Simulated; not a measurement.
## La3AgSnS7, one structure, two calculations

Cell: a Materials Project structure (computed, not necessarily an observed phase), taken as it stands.

```cif
data_La3AgSnS7
_symmetry_space_group_name_H-M 'P6_3'
_symmetry_Int_Tables_number 173
_cell_length_a 10.4768
_cell_length_b 10.4768
_cell_length_c 6.0714
_cell_angle_alpha 90.000
_cell_angle_beta 90.000
_cell_angle_gamma 120.000
loop_
_atom_site_label
_atom_site_type_symbol
_atom_site_symmetry_multiplicity
_atom_site_Wyckoff_symbol
_atom_site_fract_x
_atom_site_fract_y
_atom_site_fract_z
La La 6 c 0.3588 0.2269 0.5819
Ag Ag 2 a 0.0000 0.0000 0.5025
Sn Sn 2 b 0.6667 0.3333 0.1575
S11 S 6 c 0.1664 0.8987 0.5552
S17 S 6 c 0.0937 0.5778 0.8278
S23 S 2 b 0.6667 0.3333 0.7657
```

One atom of each set is listed.

First run. All values are calculated (DFT, PBE, plane waves and PAW, scalar-relativistic, 420 eV cutoff, Γ-centred 3×3×5 k-points, Fermi–Dirac smearing 0.02 eV), not measured.

| site | V_zz (10²¹ V/m²) | η |
| --- | --- | --- |
| La | 6.53 | 0.99 |
| Ag | 13.22 | 0.00 |
| Sn | -3.91 | 0.00 |
| S11 | 4.80 | 0.53 |
| S17 | 12.93 | 0.08 |
| S23 | 13.75 | 0.00 |

Second run. The same atoms and settings, except that the functional is r2SCAN and the cutoff is 500 eV.

(1) What does the second run give?

Results:

(1) 

```json
{"site": "La", "V_zz": "6.57", "η": "0.95", "change of V_zz": "+0.04"}
{"site": "Ag", "V_zz": "15.54", "η": "0.00", "change of V_zz": "+2.32"}
{"site": "Sn", "V_zz": "-3.92", "η": "0.00", "change of V_zz": "-0.01"}
{"site": "S11", "V_zz": "4.41", "η": "0.60", "change of V_zz": "-0.39"}
{"site": "S17", "V_zz": "13.05", "η": "0.08", "change of V_zz": "+0.12"}
{"site": "S23", "V_zz": "13.53", "η": "0.00", "change of V_zz": "-0.22"}
```

The largest change of V_zz is on Ag, from 13.22 to 15.54. In per cent, |V_zz| changes by +1 on La, +18 on Ag, 0 on Sn, -8 to +1 on S (all sites that start above 0.5). Isomer shifts (Sn against SnO₂, from the density at the nucleus and a line fitted to measured compounds for each functional; the lines scatter by about 0.1 mm/s, so smaller changes between functionals mean little): Sn 1.34 → 1.35 mm/s.

Without spin–orbit coupling (the program notes it for Ag, La and Sn) the gradients can shift by some per cent, and by up to a factor of two, as the program warns.
For the second run: The largest force is 0.3 eV/Å, so the atoms aren't at the calculated equilibrium and relaxing them would move these values. With these PAW files V_zz is typically within 2 to 3 % of all-electron values, but misses above 10 % occur on Sn.

Of two timed runs behind this (inputs of 24 atoms), the shorter took 2.7 min of wall time and the longer 4.9 min, on one thread of Arm Neoverse V1. Launch command: `dft run input.yaml --threads 1 --pin off --max-ram 2560MiB --backend cpu --events-out ev --progress --plain --runs-dir out`. The hosts were shared with other jobs. The program was a development build.
